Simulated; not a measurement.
# P on a Ti site in TiO2, calculated

Computed with a plane-wave PAW code (scalar-relativistic, PAW set soft_2): PBEsol, collinear spin where a state has unpaired electrons to hold, 420 eV cutoff, k-mesh 2×2×2 shifted by half a step.

The relaxed host crystal (Kohn–Sham gap 2.11 eV over the whole zone):

```xyz
6
Lattice="-1.8844 1.8844 4.7792 1.8844 -1.8844 4.7792 1.8844 1.8844 -4.7792" Properties=species:S:1:pos:R:3 pbc="T T T"
Ti    0.0000    0.0000    0.0000
Ti    0.0000    1.8844    2.3896
O     0.0000    1.8844    4.3723
O     0.0000    0.0000    1.9827
O     0.0000    1.8844    0.4069
O     0.0000    0.0000    7.5756
```

Supercell of 30 atoms, rows of the matrix [[0,1,2],[2,0,1],[-1,1,-1]] times the cell vectors; P on a Ti site at (0.000, 0.000, 0.000) in fractions of the cell above. Atoms are relaxed at the host's cell; charged cells sit in a uniform background.

Distances from the P atom (Å), by shell of the perfect crystal:

| shell | perfect crystal | charge +1 | charge 0 |
| --- | --- | --- | --- |
| 6 O | 1.95 (1.93 to 1.98) | 1.74 (1.71 to 1.75) | 1.74 (1.72 to 1.75) |

```csv
charge,moment of the cell (μB),moment on P (μB),gap of the cell on the mesh (eV),carriers
+1,0.00,0.00,2.22,none in the bands
0,0.50,0.00,0.00,in a band of the host or near its edge
```

On this mesh the host's own supercell has a gap of 2.33 eV.

At charge 0 a carrier lies in a band of the host or at its edge (levels aligned by the semicore states), so it isn't shown to be bound to the defect (semilocal functionals spread carriers too far and can miss a bound one), and no level is taken from that state.

No formation energy is given, since the neutral cell holds a carrier in a band.

Relaxed cell at charge +1:

```
TiO2 P_Ti charge 1
1.0
     5.6532    1.8844   -4.7792
    -1.8844    5.6532    4.7792
     1.8844   -5.6532    4.7792
P Ti O
1 9 20
Direct
  0.4000 0.8000 0.6000
  0.5915 0.1836 0.4020
  0.9816 0.9980 0.9895
  0.8184 0.6079 0.2164
  0.2085 0.4105 0.7921
  0.1033 0.4480 0.1493
  0.3013 0.8553 0.9520
  0.6967 0.6460 0.5447
  0.4987 0.2507 0.7540
  0.9000 0.0500 0.3500
  0.1240 0.6838 0.3906
  0.2962 0.0530 0.1488
  0.6760 0.8665 0.7597
  0.5038 0.4526 0.9568
  0.9000 0.2558 0.5558
  0.0104 0.2156 0.2154
  0.2080 0.6126 0.9975
  0.5920 0.3895 0.6047
  0.4000 0.9790 0.7790
  0.7896 0.8051 0.4052
  0.1041 0.2512 0.9474
  0.3068 0.6403 0.7162
  0.6959 0.4432 0.3470
  0.4932 0.0094 0.5335
  0.9000 0.8442 0.1442
  0.4000 0.6210 0.4210
  0.5999 0.9948 0.1844
  0.9848 0.7953 0.7874
  0.8152 0.4025 0.0105
  0.2001 0.1846 0.5949
```

Caveats: semilocal functionals make gaps too small, which shifts levels too; small supercell, so energies and levels can be off by tenths of an eV; the atoms kept the symmetry of the start, so a distorted state could lie lower.

Cost: 6 of the runs behind this took 4.5 s to 2.4 min of wall time each (median 36 s), on 8 threads of Arm Neoverse N1. Of these: PBEsol single point (30 atoms), 4.5 s; PBEsol cell relaxation (6 atoms), 21 s; PBEsol relaxation (2 runs, 30 atoms), 50 s to 2.4 min each; PBEsol phonon run, 1.7 min. Launch command: `dft run input.yaml --threads 8 --pin off --max-ram 16384MiB --backend cpu --events-out ev --progress --plain --runs-dir out`. This isn't a like-for-like benchmark. The machines were shared, so the times are rough. The program was a development build.
